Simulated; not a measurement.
# Magnetic orders of MnPt

These are results of DFT r2SCAN, scalar-relativistic, plane waves, PAW, not measurements.

```xyz
2
Lattice="2.8300 0.0000 0.0000 0.0000 2.8300 0.0000 0.0000 0.0000 3.6600" Properties=species:S:1:pos:R:3 pbc="T T T"
Mn    0.0000    0.0000    0.0000
Pt    1.4150    1.4150    1.8300
```

- plane-wave cutoff: 500 eV
- Γ-centred k-mesh: 14×14×12
- occupation rule: Gaussian smearing, 0.1 eV
- list of starting moments (μB, in atom order): 4 0
- check for lower electronic states after the SCF: off

All runs keep this geometry, which isn't relaxed for the lowest state (largest force there 0.000 eV/Å, pressure 1.6 GPa) and needn't be a stable compound; relaxing each order would shift the differences by some 200 meV/atom, going by the pressures and a bulk modulus of about 150 GPa. A propagation vector, in units of the reciprocal vectors, doubles the cell, which takes an equally dense mesh. Spin–orbit coupling is left out, which for heavy magnetic ions can matter as much as these differences. r2SCAN tends to overstate moments in metals, so a weak moment here may be absent in the real material. Site moments are spin moments in atom-centred spheres that scale with the neighbour distance. The states are those that the runs reached from these starts; a lower one can exist.

Starts tried: no spin; ferromagnetic; antiferromagnetic, doubled cell, propagation vector (0, 1/2, 0). Which state comes out lowest, and what are the moments?

The lowest state is antiferromagnetic, reached from the start “antiferromagnetic, doubled cell, propagation vector (0, 1/2, 0)”, with site moments (μB) Mn +4.02, Mn -4.02.

```csv
start,ends,energy above lowest (meV/atom),site moments (μB),gap on mesh (eV),P (GPa)
no spin,non-magnetic,1200,none over 0.05,metal,-26.4
ferromagnetic,ferromagnetic,85.4,"Mn +4.04, Pt +0.36",metal,4.3
"antiferromagnetic, doubled cell, propagation vector (0, 1/2, 0)",antiferromagnetic,0.00,"Mn +4.02, Mn -4.02",metal,1.6
```

Cost: 3 timed runs behind this (r2SCAN single point; inputs of 2 to 4 atoms) took 24 s to 4.3 min of wall time each, on one thread of Arm Neoverse V1. Launch command: `dft run input.yaml --threads 1 --pin off --max-ram 2560MiB --backend cpu --events-out ev --progress --plain --runs-dir out`. The hosts were shared, so the times are rough. The program was a development build.
